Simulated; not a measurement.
## CdO: one input, then a changed one

The geometry is COD entry 9006671, unchecked; take it as a test cell. The listed cell was then made from it by scaling, straining or moving an atom.

First run: DFT, PBE, all-electron PAW with datasets made for the crystal, scalar-relativistic.

Command: `dft run input.yaml --threads 1 --pin off --max-ram 2048MiB --backend cpu --events-out ev --progress --plain --runs-dir out` The run took 16 s on 1 thread of AMD EPYC 7R43 64-Core Processor (Zen 3) (shared host), peak memory 0.59 GiB.

```yaml
crystal:
  lattice:
    - [0.0, 2.254224, 2.34815]
    - [2.254224, 0.0, 2.34815]
    - [2.254224, 2.254224, 0.0]
  atoms:
    - { symbol: Cd, position: [0.0, 0.0, 0.0] }
    - { symbol: O, position: [0.5, 0.5, 0.5] }
kpoints:
  mp_grid: { grid: [11, 11, 11] }
scf:
  occupations: { method: fermi_dirac, width: 0.02 }
hamiltonian:
  xc: pbe
  pseudopotentials: { kind: all_electron, datasets: crystal }
output:
  forces: true
  stress: true
  eigenvalues: true
  efg: { contact_densities: true }
```

Result: converged; pressure 22.2 GPa; no gap on the k mesh; 9 SCF iterations.

A second input differs as follows:

```diff
@@ -11,4 +11,5 @@
 scf:
   occupations: { method: fermi_dirac, width: 0.02 }
+  max_iter: 60
 hamiltonian:
   xc: pbe
@@ -19,3 +20,5 @@
   eigenvalues: true
   efg: { contact_densities: true }
+magnetization:
+  spin_polarized: "yes please"
```

**Question.** What is wrong with it, and what does the program do?

**Answer.** The fault is a value of the wrong type. The run refused before any iteration. The log ends:
```
  --> <input>:23:19
   |
21 |   efg: { contact_densities: true }
22 | magnetization:
23 |   spin_polarized: "yes please"
   |                   ^ invalid boolean (strict mode expects true/false)
```
